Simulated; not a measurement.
**SnSb: a sweep of the k mesh**

How much do the results for SnSb depend on the k mesh?

Method: DFT PBE, with the methods named in each step.

## Step 1: The system as given

Symmetry: R-3m, No. 166, trigonal system. The conventional cell has a = 4.307 Å, b = 4.307 Å, c = 10.721 Å, α = 90.00°, β = 90.00°, γ = 120.00°. Around Sn (site symmetry -3m) lie 6 Sb at 3.06 Å. Sb (site symmetry -3m) has 6 Sn at 3.06 Å as nearest neighbours.

Structure file:

```
Sn Sb
1.0
     2.15341    1.24327    3.57375
    -2.15341    1.24327    3.57375
     0.00000   -2.48655    3.57375
Sn Sb
1 1
Direct
  0.00000 0.00000 0.00000
  0.50000 0.50000 0.50000
```

The geometry is a database entry used as it stands. It may stem from high pressure or temperature, or be incomplete, so it serves as a test cell.

Atoms are numbered in the order of the input: Sn1, Sb2.

## Step 2: With k mesh [3, 3, 3]

input.yaml reads:

```yaml
crystal:
  lattice:
    - [2.153413929, 1.2432741116, 3.5737475825]
    - [-2.153413929, 1.2432741116, 3.5737475825]
    - [0.0, -2.4865482231, 3.5737475825]
  atoms:
    - { symbol: Sn, position: [0.0, 0.0, 0.0] }
    - { symbol: Sb, position: [0.5, 0.5, 0.5] }
kpoints:
  mp_grid: { grid: [3, 3, 3] }
scf:
  occupations: { method: fermi_dirac, width: 0.03 }
hamiltonian:
  xc: pbe
  pseudopotentials: { kind: all_electron, lapw: { basis_error: 0.001 } }
output:
  forces: true
  stress: true
  eigenvalues: true
```

What it wrote, shortened:

```text
LAPW: plane waves up to 7.295 Å⁻¹, error target 1.0e-3 eV per atom; small_component_spin mean_spin; Sn in spheres of 1.537 Å, 22 of its electrons in bands, Dirac shells []; Sb in spheres of 1.525 Å, 23 of its electrons in bands, Dirac shells []
[...]
Pseudopotentials: kind: all_electron
Pseudopotential: Sn, LAPW, valence charge 22, Koelling and Harmon's equation, gaussian nucleus
Pseudopotential: Sb, LAPW, valence charge 23, Koelling and Harmon's equation, gaussian nucleus
Functional definition: PBE
[...]
Crystal: 2 atoms, lattice volume = 57.408 Å³
Basis set: ecut = 202.76457936895648 eV, 345 PW (Γ), exchange–correlation at level 2
Bands: 27, of which v1, the nominal top of the filled ones, is band 23 counted from 1 (22 counted from 0)
Symmetry: 12 space group operations
Space group: R-3m (ITA 166), of the structure as read, at distance tolerance 3.9e-5 Å
k-points: 6 of 27
[...]
SCF iter   1: F=—  HF=-344457.475706 eV  |F-HF|=—  |Δ(HF+E_count)|=         —  Δρ=1.10e-2  dr2=8.19e-2  ethr=1.81e-4  ⟨swp⟩=3.0  Hψ=1066  notcnv=0
[...]
SCF iter   9: F=-344457.467147 eV  HF=-344457.467147 eV  |F-HF|=6.64e-9  |Δ(HF+E_count)|=   1.06e-7  Δρ=8.29e-6  dr2=7.15e-8  ethr=1.49e-9  ⟨swp⟩=2.5  Hψ=492  notcnv=0
[...]
SCF converged after 9 iterations
Free energy (F): -344457.467147 eV
[...]
E sigma→0 (E₀):  -344457.459439 eV
Entropy (-TS):   -0.015416 eV (-7.708 meV/atom)
Fermi energy:    12.447898 eV
[...]
--- Forces (eV/Å), atoms counted from 1 ---
  atom   1  Sn     0.00000000     0.00000000     0.00000000
  atom   2  Sb     0.00000000     0.00000000     0.00000000
[...]
--- Stress (GPa, compression-positive) ---
        1.148632       0.000000      -0.000000
        0.000000       1.148632       0.000000
       -0.000000       0.000000       5.937679
  P = ⅓ Tr σ = 2.7450 GPa (27.450 kbar)
--- Band table (eV; the first three rows and the last of 6) ---
[...]
```

Run time: 2.4 s. Hardware: 1 thread, shared host.

This run gives: pressure 2.74 GPa; no gap.

## Step 3: With k mesh [3, 3, 3], PAW files

input.yaml: that of step 2 with these lines changed.

```diff
@@ -14,3 +14,3 @@
   xc: pbe
-  pseudopotentials: { kind: all_electron, lapw: { basis_error: 0.001 } }
+  pseudopotentials: { kind: paw }
 output:
@@ -19 +19,2 @@
   eigenvalues: true
+  efg: { contact_densities: true }
```

What it wrote, shortened:

```text
Sn, Sb: output.efg is read without spin–orbit coupling, which moves field gradients at and beside such atoms by some per cent and up to a factor of two; PAW files take it under magnetization.noncollinear and magnetization.spin_orbit
[...]
Pseudopotentials: kind: paw
Pseudopotential: Sn, paw, valence charge 14, recommended cutoff 420 eV (normal)
Pseudopotential: Sb, paw, valence charge 15, recommended cutoff 420 eV (normal)
[... 1 set-up line as earlier in the session ...]
[...]
Crystal: 2 atoms, lattice volume = 57.408 Å³
Basis set: ecut = 420 eV, 1115 PW (Γ), exchange–correlation on 60×60×60 points (8 copies of the dense FFT grid, shifted against one another)
Bands: 19, of which v1, the nominal top of the filled ones, is band 15 counted from 1 (14 counted from 0)
[... 2 set-up lines as earlier in the session ...]
k-points: 6 of 27
[...]
  atom   1  Sn    -0.00000000     0.00000000    -0.00000000
  atom   2  Sb     0.00000000    -0.00000000     0.00000000
[...]
--- Stress (GPa, compression-positive) ---
        1.143331       0.000000      -0.000000
        0.000000       1.143331       0.000000
       -0.000000       0.000000       5.926434
  P = ⅓ Tr σ = 2.7377 GPa (27.377 kbar)
--- PAW observables at the nuclei: V_zz in 10²¹ V/m², potentials from the cell's mean, atoms counted from 1 ---
  atom   1  Sn V_zz =    -4.310626   η = 0.0000   by run symmetry: allowed
            electrostatic potential = -8173.779215 V   contact ρ = 1236415.227197 e/Å³
  atom   2  Sb V_zz =   -13.397790   η = 0.0000   by run symmetry: allowed
            electrostatic potential = -8410.512822 V   contact ρ = 1350101.847096 e/Å³
--- Band table (eV; the first three rows and the last of 6) ---
  k-point 0: bands = ["-18.6704", "-18.6704", "-18.6339", "-18.6339", "-18.6146", "-11.2835", "-11.2835", "-11.2715", "-11.2715", "-11.2639", "-1.6093", "7.7586", "9.2261", "9.4027", "9.4027", "14.6941", "14.6941", "14.7681", "15.4260"]
[...]
```

It took 2.8 s on 1 thread, shared host.

This run gives: pressure 2.74 GPa; no gap; Vzz Sn1 -4.31 (η = 0.00), Sb2 -13.40 (η = 0.00) (10²¹ V/m²).

## Step 4: With k mesh [5, 5, 5]

input.yaml: that of step 3 with these lines changed.

```diff
@@ -9,3 +9,3 @@
 kpoints:
-  mp_grid: { grid: [3, 3, 3] }
+  mp_grid: { grid: [5, 5, 5] }
 scf:
@@ -14,3 +14,3 @@
   xc: pbe
-  pseudopotentials: { kind: paw }
+  pseudopotentials: { kind: all_electron, lapw: { basis_error: 0.001 } }
 output:
@@ -19,2 +19 @@
   eigenvalues: true
-  efg: { contact_densities: true }
```

What it wrote, shortened:

```text
LAPW: plane waves up to 7.295 Å⁻¹, error target 1.0e-3 eV per atom; small_component_spin mean_spin; Sn in spheres of 1.537 Å, 22 of its electrons in bands, Dirac shells []; Sb in spheres of 1.525 Å, 23 of its electrons in bands, Dirac shells []
[...]
[... 4 set-up lines as earlier in the session ...]
[...]
Crystal: 2 atoms, lattice volume = 57.408 Å³
Basis set: ecut = 202.76457936895648 eV, 345 PW (Γ), exchange–correlation at level 2
Bands: 27, of which v1, the nominal top of the filled ones, is band 23 counted from 1 (22 counted from 0)
[... 2 set-up lines as earlier in the session ...]
k-points: 19 of 125
[...]
SCF iter   1: F=—  HF=-344457.606301 eV  |F-HF|=—  |Δ(HF+E_count)|=         —  Δρ=1.06e-2  dr2=7.70e-2  ethr=1.70e-4  ⟨swp⟩=3.0  Hψ=3398  notcnv=0
[...]
SCF iter   7: F=-344457.592976 eV  HF=-344457.592976 eV  |F-HF|=1.52e-8  |Δ(HF+E_count)|=   1.61e-7  Δρ=3.32e-6  dr2=4.57e-9  ethr=1.48e-10  ⟨swp⟩=3.0  Hψ=1616  notcnv=0
[...]
SCF converged after 7 iterations
Free energy (F): -344457.592976 eV
[...]
E sigma→0 (E₀):  -344457.590896 eV
Entropy (-TS):   -0.004160 eV (-2.080 meV/atom)
Fermi energy:    12.953676 eV
[...]
--- Forces (eV/Å), atoms counted from 1 ---
  atom   1  Sn     0.00000000     0.00000000    -0.00000000
  atom   2  Sb     0.00000000     0.00000000     0.00000000
[...]
--- Stress (GPa, compression-positive) ---
        1.779055       0.000000      -0.000000
        0.000000       1.779055      -0.000000
        0.000000      -0.000000       1.075701
  P = ⅓ Tr σ = 1.5446 GPa (15.446 kbar)
--- Band table (eV; the first three rows and the last of 19) ---
[...]
```

Wall time 6.4 s (1 thread, shared host).

Result: pressure 1.54 GPa; no gap.

## Step 5: With k mesh [5, 5, 5], PAW files

input.yaml: that of step 4 with these lines changed.

```diff
@@ -14,3 +14,3 @@
   xc: pbe
-  pseudopotentials: { kind: all_electron, lapw: { basis_error: 0.001 } }
+  pseudopotentials: { kind: paw }
 output:
@@ -19 +19,2 @@
   eigenvalues: true
+  efg: { contact_densities: true }
```

What it wrote, shortened:

```text
Sn, Sb: output.efg is read without spin–orbit coupling, which moves field gradients at and beside such atoms by some per cent and up to a factor of two; PAW files take it under magnetization.noncollinear and magnetization.spin_orbit
[...]
[... 4 set-up lines as earlier in the session ...]
[...]
Crystal: 2 atoms, lattice volume = 57.408 Å³
Basis set: ecut = 420 eV, 1115 PW (Γ), exchange–correlation on 60×60×60 points (8 copies of the dense FFT grid, shifted against one another)
Bands: 19, of which v1, the nominal top of the filled ones, is band 15 counted from 1 (14 counted from 0)
[... 2 set-up lines as earlier in the session ...]
k-points: 19 of 125
[...]
  atom   1  Sn     0.00000000     0.00000000     0.00000000
  atom   2  Sb    -0.00000000     0.00000000     0.00000000
[...]
--- Stress (GPa, compression-positive) ---
        1.771773      -0.000000       0.000000
        0.000000       1.771773      -0.000000
        0.000000      -0.000000       1.068095
  P = ⅓ Tr σ = 1.5372 GPa (15.372 kbar)
--- PAW observables at the nuclei: V_zz in 10²¹ V/m², potentials from the cell's mean, atoms counted from 1 ---
  atom   1  Sn V_zz =    +0.171783   η = 0.0000   by run symmetry: allowed
            electrostatic potential = -8173.707668 V   contact ρ = 1236410.895650 e/Å³
  atom   2  Sb V_zz =    -1.187767   η = 0.0000   by run symmetry: allowed
            electrostatic potential = -8410.480591 V   contact ρ = 1350100.133928 e/Å³
--- Band table (eV; the first three rows and the last of 19) ---
  k-point 0: bands = ["-18.6781", "-18.6781", "-18.6665", "-18.6665", "-18.6627", "-11.3449", "-11.3449", "-11.3355", "-11.3353", "-11.3353", "-1.6237", "7.7315", "9.2017", "9.3947", "9.3947", "14.6808", "14.6808", "14.7436", "15.4142"]
[...]
```

It took 3.3 s on 1 thread, shared host.

In short: pressure 1.54 GPa; no gap; Vzz Sn1 0.17 (η = 0.00), Sb2 -1.19 (η = 0.00) (10²¹ V/m²).

## Step 6: With k mesh [8, 8, 8]

input.yaml: that of step 5 with these lines changed.

```diff
@@ -9,3 +9,3 @@
 kpoints:
-  mp_grid: { grid: [5, 5, 5] }
+  mp_grid: { grid: [8, 8, 8] }
 scf:
@@ -14,3 +14,3 @@
   xc: pbe
-  pseudopotentials: { kind: paw }
+  pseudopotentials: { kind: all_electron, lapw: { basis_error: 0.001 } }
 output:
@@ -19,2 +19 @@
   eigenvalues: true
-  efg: { contact_densities: true }
```

What it wrote, shortened:

```text
LAPW: plane waves up to 7.295 Å⁻¹, error target 1.0e-3 eV per atom; small_component_spin mean_spin; Sn in spheres of 1.537 Å, 22 of its electrons in bands, Dirac shells []; Sb in spheres of 1.525 Å, 23 of its electrons in bands, Dirac shells []
[...]
[... 4 set-up lines as earlier in the session ...]
[...]
Crystal: 2 atoms, lattice volume = 57.408 Å³
Basis set: ecut = 202.76457936895648 eV, 345 PW (Γ), exchange–correlation at level 2
Bands: 27, of which v1, the nominal top of the filled ones, is band 23 counted from 1 (22 counted from 0)
[... 2 set-up lines as earlier in the session ...]
k-points: 65 of 512
[...]
SCF iter   1: F=—  HF=-344457.609017 eV  |F-HF|=—  |Δ(HF+E_count)|=         —  Δρ=1.01e-2  dr2=6.40e-2  ethr=1.41e-4  ⟨swp⟩=3.0  Hψ=11701  notcnv=0
[...]
SCF iter   7: F=-344457.602134 eV  HF=-344457.602134 eV  |F-HF|=1.74e-8  |Δ(HF+E_count)|=   1.88e-7  Δρ=3.56e-6  dr2=5.31e-9  ethr=1.53e-10  ⟨swp⟩=3.0  Hψ=5548  notcnv=0
[...]
SCF converged after 7 iterations
Free energy (F): -344457.602134 eV
[...]
E sigma→0 (E₀):  -344457.601622 eV
Entropy (-TS):   -0.001024 eV (-0.512 meV/atom)
Fermi energy:    12.829599 eV
[...]
--- Forces (eV/Å), atoms counted from 1 ---
  atom   1  Sn     0.00000000     0.00000000     0.00000000
  atom   2  Sb     0.00000000     0.00000000    -0.00000000
[...]
--- Stress (GPa, compression-positive) ---
        2.069684       0.000000       0.000000
        0.000000       2.069684      -0.000000
        0.000000      -0.000000       1.105852
  P = ⅓ Tr σ = 1.7484 GPa (17.484 kbar)
--- Band table (eV; the first three rows and the last of 65) ---
[...]
```

Wall time 17 s (1 thread, shared host).

This run gives: pressure 1.75 GPa; no gap.

## Step 7: With k mesh [8, 8, 8], PAW files

input.yaml: that of step 6 with these lines changed.

```diff
@@ -14,3 +14,3 @@
   xc: pbe
-  pseudopotentials: { kind: all_electron, lapw: { basis_error: 0.001 } }
+  pseudopotentials: { kind: paw }
 output:
@@ -19 +19,2 @@
   eigenvalues: true
+  efg: { contact_densities: true }
```

What it wrote, shortened:

```text
Sn, Sb: output.efg is read without spin–orbit coupling, which moves field gradients at and beside such atoms by some per cent and up to a factor of two; PAW files take it under magnetization.noncollinear and magnetization.spin_orbit
[...]
[... 4 set-up lines as earlier in the session ...]
[...]
Crystal: 2 atoms, lattice volume = 57.408 Å³
Basis set: ecut = 420 eV, 1115 PW (Γ), exchange–correlation on 60×60×60 points (8 copies of the dense FFT grid, shifted against one another)
Bands: 19, of which v1, the nominal top of the filled ones, is band 15 counted from 1 (14 counted from 0)
[... 2 set-up lines as earlier in the session ...]
k-points: 65 of 512
[...]
  atom   1  Sn    -0.00000000     0.00000000     0.00000000
  atom   2  Sb    -0.00000000     0.00000000     0.00000000
[...]
--- Stress (GPa, compression-positive) ---
        2.062753      -0.000000       0.000000
       -0.000000       2.062753      -0.000000
        0.000000      -0.000000       1.099092
  P = ⅓ Tr σ = 1.7415 GPa (17.415 kbar)
--- PAW observables at the nuclei: V_zz in 10²¹ V/m², potentials from the cell's mean, atoms counted from 1 ---
  atom   1  Sn V_zz =    +0.153200   η = 0.0000   by run symmetry: allowed
            electrostatic potential = -8173.764221 V   contact ρ = 1236411.502044 e/Å³
  atom   2  Sb V_zz =    +0.828001   η = 0.0000   by run symmetry: allowed
            electrostatic potential = -8410.443184 V   contact ρ = 1350102.879877 e/Å³
--- Band table (eV; the first three rows and the last of 65) ---
  k-point 0: bands = ["-18.7122", "-18.7122", "-18.7019", "-18.6999", "-18.6999", "-11.2933", "-11.2933", "-11.2833", "-11.2833", "-11.2833", "-1.6264", "7.7384", "9.1969", "9.3926", "9.3926", "14.6880", "14.6880", "14.7497", "15.4136"]
[...]
```

Run time: 5.3 s. Hardware: 1 thread, shared host.

Result: pressure 1.74 GPa; no gap; Vzz Sn1 0.15 (η = 0.00), Sb2 0.83 (η = 0.00) (10²¹ V/m²).

## Step 8: With k mesh [14, 14, 14]

input.yaml: that of step 7 with these lines changed.

```diff
@@ -9,3 +9,3 @@
 kpoints:
-  mp_grid: { grid: [8, 8, 8] }
+  mp_grid: { grid: [14, 14, 14] }
 scf:
@@ -14,3 +14,3 @@
   xc: pbe
-  pseudopotentials: { kind: paw }
+  pseudopotentials: { kind: all_electron, lapw: { basis_error: 0.001 } }
 output:
@@ -19,2 +19 @@
   eigenvalues: true
-  efg: { contact_densities: true }
```

What it wrote, shortened:

```text
LAPW: plane waves up to 7.295 Å⁻¹, error target 1.0e-3 eV per atom; small_component_spin mean_spin; Sn in spheres of 1.537 Å, 22 of its electrons in bands, Dirac shells []; Sb in spheres of 1.525 Å, 23 of its electrons in bands, Dirac shells []
[...]
[... 4 set-up lines as earlier in the session ...]
[...]
Crystal: 2 atoms, lattice volume = 57.408 Å³
Basis set: ecut = 202.76457936895648 eV, 345 PW (Γ), exchange–correlation at level 2
Bands: 27, of which v1, the nominal top of the filled ones, is band 23 counted from 1 (22 counted from 0)
[... 2 set-up lines as earlier in the session ...]
k-points: 288 of 2744
[...]
SCF iter   1: F=—  HF=-344457.626548 eV  |F-HF|=—  |Δ(HF+E_count)|=         —  Δρ=1.06e-2  dr2=7.79e-2  ethr=1.72e-4  ⟨swp⟩=3.0  Hψ=51597  notcnv=0
[...]
SCF iter   9: F=-344457.614538 eV  HF=-344457.614538 eV  |F-HF|=6.93e-9  |Δ(HF+E_count)|=   1.07e-7  Δρ=8.02e-6  dr2=6.53e-8  ethr=1.40e-9  ⟨swp⟩=2.3  Hψ=23381  notcnv=0
[...]
SCF converged after 9 iterations
Free energy (F): -344457.614538 eV
[...]
E sigma→0 (E₀):  -344457.613361 eV
Entropy (-TS):   -0.002354 eV (-1.177 meV/atom)
Fermi energy:    12.878762 eV
[...]
--- Forces (eV/Å), atoms counted from 1 ---
  atom   1  Sn     0.00000000     0.00000000     0.00000000
  atom   2  Sb     0.00000000     0.00000000     0.00000000
[...]
--- Stress (GPa, compression-positive) ---
        1.940690       0.000000      -0.000000
        0.000000       1.940690      -0.000000
       -0.000000      -0.000000       1.304219
  P = ⅓ Tr σ = 1.7285 GPa (17.285 kbar)
--- Band table (eV; the first three rows and the last of 288) ---
[...]
```

Run time: 79 s. Hardware: 1 thread, shared host.

In short: pressure 1.73 GPa; no gap.

## Step 9: With k mesh [14, 14, 14], PAW files

input.yaml: that of step 8 with these lines changed.

```diff
@@ -14,3 +14,3 @@
   xc: pbe
-  pseudopotentials: { kind: all_electron, lapw: { basis_error: 0.001 } }
+  pseudopotentials: { kind: paw }
 output:
@@ -19 +19,2 @@
   eigenvalues: true
+  efg: { contact_densities: true }
```

What it wrote, shortened:

```text
Sn, Sb: output.efg is read without spin–orbit coupling, which moves field gradients at and beside such atoms by some per cent and up to a factor of two; PAW files take it under magnetization.noncollinear and magnetization.spin_orbit
[...]
[... 4 set-up lines as earlier in the session ...]
[...]
Crystal: 2 atoms, lattice volume = 57.408 Å³
Basis set: ecut = 420 eV, 1115 PW (Γ), exchange–correlation on 60×60×60 points (8 copies of the dense FFT grid, shifted against one another)
Bands: 19, of which v1, the nominal top of the filled ones, is band 15 counted from 1 (14 counted from 0)
[... 2 set-up lines as earlier in the session ...]
k-points: 288 of 2744
[...]
  atom   1  Sn    -0.00000000    -0.00000000     0.00000000
  atom   2  Sb     0.00000000     0.00000000     0.00000000
[...]
--- Stress (GPa, compression-positive) ---
        1.933623      -0.000000       0.000000
       -0.000000       1.933623      -0.000000
        0.000000      -0.000000       1.297770
  P = ⅓ Tr σ = 1.7217 GPa (17.217 kbar)
--- PAW observables at the nuclei: V_zz in 10²¹ V/m², potentials from the cell's mean, atoms counted from 1 ---
  atom   1  Sn V_zz =    +0.023718   η = 0.0000   by run symmetry: allowed
            electrostatic potential = -8173.719031 V   contact ρ = 1236410.028644 e/Å³
  atom   2  Sb V_zz =    +0.514123   η = 0.0000   by run symmetry: allowed
            electrostatic potential = -8410.490906 V   contact ρ = 1350103.370361 e/Å³
--- Band table (eV; the first three rows and the last of 288) ---
  k-point 0: bands = ["-18.6709", "-18.6709", "-18.6599", "-18.6585", "-18.6585", "-11.3327", "-11.3327", "-11.3232", "-11.3232", "-11.3230", "-1.6207", "7.7371", "9.2028", "9.3986", "9.3986", "14.6841", "14.6841", "14.7466", "15.4146"]
[...]
```

It took 18 s on 1 thread, shared host.

In short: pressure 1.72 GPa; no gap; Vzz Sn1 0.02 (η = 0.00), Sb2 0.51 (η = 0.00) (10²¹ V/m²).

## Step 10: The sweep in one table

| k mesh | energy from the last row of the method (meV/atom) | pressure (GPa) | Vzz Sn1 (10²¹ V/m²) | Vzz Sb2 (10²¹ V/m²) | SCF cycles, all passes | time |
| --- | --- | --- | --- | --- | --- | --- |
| 3×3×3, LAPW | 76.96 | 2.74 | – | – | 9 | 2.4 s |
| 3×3×3, PAW | 76.99 | 2.74 | -4.31 | -13.40 | 7 | 2.8 s |
| 5×5×5, LAPW | 11.23 | 1.54 | – | – | 7 | 6.4 s |
| 5×5×5, PAW | 11.26 | 1.54 | 0.17 | -1.19 | 6 | 3.3 s |
| 8×8×8, LAPW | 5.87 | 1.75 | – | – | 7 | 17 s |
| 8×8×8, PAW | 5.87 | 1.74 | 0.15 | 0.83 | 6 | 5.3 s |
| 14×14×14, LAPW | 0.00 | 1.73 | – | – | 9 | 79 s |
| 14×14×14, PAW | 0.00 | 1.72 | 0.02 | 0.51 | 7 | 18 s |

Energies are those extrapolated to zero smearing.

## Step 11: Outcome

| quantity | value |
| --- | --- |
| energy error of the loosest run (LAPW) | 77.0 meV/atom |
| within 1 meV/atom from | no run before the tightest |
| pressure, lowest to highest (LAPW) | 1.54 to 2.74 GPa |

**Reading.** At the loosest setting in the table the energy misses the tightest run by 77.0 meV/atom; even the run before the tightest is more than 1 meV/atom away, so the sweep hasn't shown convergence. Without a gap the Fermi surface must be resolved, so the energy converges slowly and unevenly with the mesh. The pressure spans 1.20 GPa (LAPW). The tightest run took 79 s against 2.4 s for the loosest. Spin-orbit coupling is left out, though the cell holds Sb; in elements this heavy it can shift bands and gaps by tenths of an eV.
